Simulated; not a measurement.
## Bands of EuBrO

```xyz
6
Lattice="3.9240 0.0000 0.0000 0.0000 3.9240 0.0000 0.0000 0.0000 8.0150" Properties=species:S:1:pos:R:3 pbc="T T T"
Eu    0.0000    1.9620    1.1622
Eu    1.9620    0.0000    6.8528
Br    0.0000    1.9620    5.2899
Br    1.9620    0.0000    2.7251
O     0.0000    0.0000    0.0000
O     1.9620    1.9620    0.0000
```

Atoms are numbered in the order listed.

The cell is COD entry 1542171, as deposited and not checked against the literature; nothing was relaxed.

Semilocal functionals without a Hubbard term describe localised f shells poorly; where the shell is localised, the real material differs.

The magnetic state is the one reached from the start moments; no search over orders was made, so it needn't be the ground state.

Spin–orbit coupling is left out, though it moves levels of the heavy atoms by tenths of an eV or more.

These are results of an electronic-structure code, DFT, PBE, all-electron LAPW, scalar-relativistic, not measurements.

The runs use a Γ-centred 8×8×4 k mesh, Fermi–Dirac smearing of 0.08 eV, basis error target 0.5 meV/atom, spin-polarised from start moments Eu1 7, Eu2 7 μB, ending with a cell moment of 12.00 μB.

Points in fractions of the reciprocal vectors of this cell: Γ (0, 0, 0), X (0, 0.5, 0), M (0.5, 0.5, 0), Z (0, 0, 0.5), R (0, 0.5, 0.5), A (0.5, 0.5, 0.5). The path joins them by straight lines in the order Γ–X–M–Γ–Z–R–A–Z–X; legs that retrace an earlier one aren't tabulated. Energies are in eV from the Fermi level.

Q: Metal or insulator at this level of theory?

A: No gap opens: metallic or semimetallic.

Q: Tabulate bands 71 to 77 of the spin-up channel, counted from the lowest band of the run, along the path.

A: 
| k (1/Å) | point | band 71 | band 72 | band 73 | band 74 | band 75 | band 76 | band 77 |
| --- | --- | --- | --- | --- | --- | --- | --- | --- |
| 0.00 | Γ | -0.39 | -0.37 | -0.29 | 0.05 | 0.10 | 0.10 | 4.15 |
| 0.20 |  | -0.33 | -0.31 | -0.25 | 0.01 | 0.07 | 0.07 | 4.39 |
| 0.40 |  | -0.32 | -0.27 | -0.22 | -0.06 | 0.00 | 0.09 | 4.86 |
| 0.60 |  | -0.28 | -0.27 | -0.21 | -0.08 | -0.07 | 0.11 | 4.99 |
| 0.80 | X | -0.23 | -0.23 | -0.17 | -0.17 | 0.03 | 0.03 | 5.00 |
| 1.00 |  | -0.28 | -0.28 | -0.08 | -0.08 | 0.04 | 0.04 | 4.83 |
| 1.20 |  | -0.23 | -0.23 | -0.01 | -0.01 | 0.08 | 0.08 | 4.55 |
| 1.40 |  | -0.17 | -0.17 | -0.03 | -0.03 | 0.16 | 0.16 | 4.56 |
| 1.60 | M | -0.17 | -0.17 | -0.03 | -0.03 | 0.19 | 0.19 | 4.69 |
| 1.88 |  | -0.17 | -0.16 | -0.08 | -0.01 | 0.07 | 0.21 | 4.47 |
| 2.17 |  | -0.19 | -0.17 | -0.13 | -0.11 | -0.11 | 0.20 | 4.63 |
| 2.45 |  | -0.27 | -0.26 | -0.25 | -0.04 | -0.02 | 0.14 | 4.59 |
| 2.73 | Γ | -0.39 | -0.37 | -0.29 | 0.05 | 0.10 | 0.10 | 4.15 |
| 2.83 |  | -0.38 | -0.37 | -0.28 | 0.01 | 0.10 | 0.10 | 4.19 |
| 2.93 |  | -0.36 | -0.36 | -0.27 | -0.07 | 0.10 | 0.10 | 4.32 |
| 3.03 |  | -0.35 | -0.35 | -0.26 | -0.13 | 0.10 | 0.10 | 4.51 |
| 3.13 | Z | -0.34 | -0.34 | -0.26 | -0.16 | 0.09 | 0.09 | 4.67 |
| 3.33 |  | -0.33 | -0.29 | -0.27 | -0.08 | 0.05 | 0.11 | 4.85 |
| 3.53 |  | -0.31 | -0.25 | -0.23 | -0.04 | 0.00 | 0.12 | 5.11 |
| 3.73 |  | -0.23 | -0.20 | -0.18 | -0.10 | 0.02 | 0.07 | 5.07 |
| 3.93 | R | -0.16 | -0.16 | -0.15 | -0.15 | 0.02 | 0.02 | 5.02 |
| 4.13 |  | -0.20 | -0.20 | -0.13 | -0.13 | 0.02 | 0.02 | 5.24 |
| 4.33 |  | -0.22 | -0.22 | -0.09 | -0.09 | 0.08 | 0.08 | 5.08 |
| 4.53 |  | -0.18 | -0.18 | -0.06 | -0.06 | 0.16 | 0.16 | 5.08 |
| 4.73 | A | -0.16 | -0.16 | -0.03 | -0.03 | 0.19 | 0.19 | 5.19 |
| 5.01 |  | -0.26 | -0.14 | -0.10 | -0.05 | 0.09 | 0.20 | 4.85 |
| 5.29 |  | -0.37 | -0.20 | -0.08 | -0.07 | 0.02 | 0.18 | 4.68 |
| 5.58 |  | -0.29 | -0.29 | -0.22 | -0.03 | 0.03 | 0.12 | 4.85 |
| 5.86 | Z | -0.34 | -0.34 | -0.26 | -0.16 | 0.09 | 0.09 | 4.67 |
| 6.08 |  | -0.33 | -0.30 | -0.26 | -0.07 | 0.05 | 0.11 | 4.73 |
| 6.30 |  | -0.31 | -0.27 | -0.23 | -0.03 | -0.02 | 0.10 | 4.98 |
| 6.53 |  | -0.28 | -0.26 | -0.20 | -0.08 | -0.06 | 0.11 | 5.00 |
| 6.75 | X | -0.23 | -0.23 | -0.17 | -0.17 | 0.03 | 0.03 | 5.00 |

The run behind this (6 atoms in its input) took 10 min of wall time on 2 threads (processor not recorded). The program was a development build.
